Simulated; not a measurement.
What DFT gives for BaAg2S2

```
Ba Ag S
1.0
     4.40040    0.00000    0.00000
    -2.20020    3.81086    0.00000
     0.00000    0.00000    7.21762
Ba Ag S
1 2 2
Direct
  0.00000 0.00000 0.00000
  0.33330 0.66670 0.62250
  0.66670 0.33330 0.37750
  0.33330 0.66670 0.25290
  0.66670 0.33330 0.74710
```

The numbers come from plane-wave PAW DFT: PBE, no spin polarisation, 420 eV, 7×7×4 Γ-centred k points, fermi-dirac occupations (width 0.1 eV). Nothing was relaxed.

Band edges: Within 0.7 eV of the edges, the states project mainly on S p (64 %) and Ag d (31 %) below the gap and on Ag s (33 %), S s (22 %) and Ba s (21 %) above it.
Formation energy: -0.90 eV an atom against the elements' usual phases (free molecules for gases, crystals otherwise, with no correction for O₂ or N₂), so it is bound against them; other compounds may still compete. Relaxing would lower it.
Charges: Bader charges in e: Ba +1.38, Ag +0.30, S -0.99. In the mean Ba gives up most and S takes most.
Electronic structure: The gap is 0.95 eV, direct at the points sampled.

Origin: a database entry at a rescaled volume.

Timing: the run behind this (5 atoms in its input) took 55 s of wall time on one thread (processor not recorded). The program was a development build.
